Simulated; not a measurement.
Ir2P: strain energy, fitted

Ir2P, Fm-3m, a = 5.533 Å. The structure is a COD entry; whether it is the stable form wasn't checked. The program: PBEsol, PAW, 420 eV, Γ-centred 10×10×6 mesh on 6 atoms, Gaussian smearing 0.10 eV; no spin polarisation. Series: strain along c alone, the other axes held, atoms fixed by symmetry; x is the strain in per cent. The axes a, b, c are those of the computed cell (3.912, 3.912, 5.533 Å), along [1 1 0], [-1 1 0], [0 0 1] of the cell named above. y is the free energy over the unstrained cell, V0 = 14.113 Å³/atom.

```tsv
x (%)	y (meV/atom)
-4.5	62.52
-3.0	?
-1.5	5.89
0.0	0.00
1.5	6.42
3.0	23.41
4.5	49.49
```

Fit y = c2 x² + c3 x³ to the other rows, turn c2 into a modulus, and predict the missing energy.

Least squares on the rows shown. y = 2.7696 x² − 0.070654 x³. In eV per unit strain² c2 is 27.70; this is C33 with relaxed ions (E = ½ C33 V0 ε²): 2 × 27.70 × 160.2 / (14.113) = 629 GPa. The unstrained cell keeps some stress along the strain, worth a slope of 0.38 meV/atom per %, which the form leaves out. At x = -3.0 the fit asked for gives 26.83 meV/atom. The run gave 26.02 meV/atom, so the fit is 0.81 meV/atom too high, 1.3 % of the span of the series, against an rms of 0.37 meV/atom on the fitted rows. With a term in x⁴ added, a fit to the same known rows predicts 27.10 meV/atom, further off still.

Spin–orbit coupling is left out, which can shift energies with elements as heavy as these.

Time and hardware: 7 of the runs behind this (PBEsol single point; inputs of 6 atoms) took 7.5 to 9.3 s of wall time each (median 7.6 s), on one thread of Intel Xeon 6975P-C (Granite Rapids). Launch command: `dft run input.yaml --threads 1 --pin off --max-ram 2560MiB --backend cpu --events-out ev --progress --plain --runs-dir out`. The hosts were shared, so the times are rough. The program was a development build.
